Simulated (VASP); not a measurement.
**ZrCl: equation of state with PBE**

ZrCl:

```
Zr Cl
1.0
     1.70500    0.98438    8.88667
    -1.70500    0.98438    8.88667
     0.00000   -1.96876    8.88667
Zr Cl
2 2
Direct
  0.87240 0.87240 0.87240
  0.12760 0.12760 0.12760
  0.62920 0.62920 0.62920
  0.37080 0.37080 0.37080
```

| Quantity | Value |
| --- | --- |
| Program | VASP 6.6.1 |
| Task | equation of state |
| Functional | PBE |
| Potentials or basis | VASP PAW PBE potentials, release 64 (Zr_sv, Cl) |
| Cutoff | 520 eV |
| k mesh | 9 × 9 × 9 |
| Occupations | fermi-dirac, width 0.05 eV |
| Spin | no spin polarisation |

```yaml
Equilibrium_volume: 22.46 Å³/atom
Bulk_modulus_at_fixed_shape_and_positions: 75 GPa
Pressure_derivative_of_the_bulk_modulus: 3.9
```

Energy against volume, from the lowest point:
```csv
volume (Å³/atom),energy (meV/atom)
21.030,23.45
21.478,10.62
21.925,2.97
22.373,0.00
22.820,1.28
23.268,6.41
23.715,15.02
```

All runs of the series together: 2.2 h on 1 thread of Intel(R) Xeon(R) Platinum 8375C CPU @ 2.90GHz (Ice Lake) (shared host).

Caveat: the cell was scaled at fixed shape and fractional positions, which overstates the stiffness of a crystal with free parameters, most of all of layers and chains.
